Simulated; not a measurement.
## CaFe2P2: the effect of fixed moment

Crystal: CaFe2P2.

```
Fe Ca P
1.0
    -1.92750    1.92750    4.99250
     1.92750   -1.92750    4.99250
     1.92750    1.92750   -4.99250
Fe Ca P
2 1 2
Direct
  0.25000 0.75000 0.50000
  0.75000 0.25000 0.50000
  0.00000 0.00000 0.00000
  0.63570 0.63570 0.00000
  0.36430 0.36430 0.00000
```

Alike in all runs:

| Item | Value |
| --- | --- |
| Program | unnamed code |
| Task | single point |
| Functional | PBE |
| Potentials or basis | built-in PAW |
| Cutoff | 420 eV (not typed: the program's choice for these potentials) |
| k mesh | 8 × 8 × 8 |
| Occupations | fermi-dirac, width 0.05 eV |

```tsv
fixed moment	spin	starting moments	energy over the lowest run (meV/atom)	pressure (GPa)	largest force (eV/Å)
0	collinear spin, program default start	-	0.0	-4.9	0.86
1.5	collinear spin, ferromagnetic start	[0.75, 0.75, 0.0, 0.0, 0.0] μB	47.6	-3.5	0.29
3	collinear spin, ferromagnetic start	[1.5, 1.5, 0.0, 0.0, 0.0] μB	?	?	?
4.5	collinear spin, ferromagnetic start	[2.25, 2.25, 0.0, 0.0, 0.0] μB	196.0	5.9	1.16
6	collinear spin, ferromagnetic start	[3.0, 3.0, 0.0, 0.0, 0.0] μB	362.7	12.5	1.79
7.5	collinear spin, ferromagnetic start	[3.75, 3.75, 0.0, 0.0, 0.0] μB	661.9	20.5	2.18
9	collinear spin, ferromagnetic start	[4.5, 4.5, 0.0, 0.0, 0.0] μB	1189.8	29.4	2.41
12	collinear spin, ferromagnetic start	[6.0, 6.0, 0.0, 0.0, 0.0] μB	2840.6	48.7	3.66
```

Q: What does the run with fixed moment 3 give?

A: Energy over the lowest run 110.6 meV/atom; pressure 0.7 GPa; largest force 0.15 eV/Å.

Worked out: A parabola through the other rows of the energy over the lowest run, of slope 42 meV/atom per unit of fixed moment there, gives -47.5 meV/atom, against the run's 110.6. A parabola through the other rows of the pressure, of slope 3.05 GPa per unit of fixed moment there, gives 1.3 GPa, against the run's 0.7. A parabola through the other rows of the largest force, of slope 0.173 eV/Å per unit of fixed moment there, gives 0.95 eV/Å, against the run's 0.15.

Caveats: the total moment is fixed, so each spin has its own Fermi level; the thresholds are loose for stress; forces of over 1 eV/Å show positions far from the minimum, so gaps and moduli don't describe the material at rest (some runs); the pressure on the cell as given is tens of GPa (some runs).

Cost: 8 timed runs behind this (PBE single point; inputs of 5 atoms) took 4.9 to 15 s of wall time each (median 13 s), on 2 threads of Arm Neoverse V2. Launch command: `dft run input.yaml --threads 2 --pin off --max-ram 5632MiB --backend cpu --events-out ev --progress --plain --runs-dir out`. The hosts were shared, and the program was a development build.
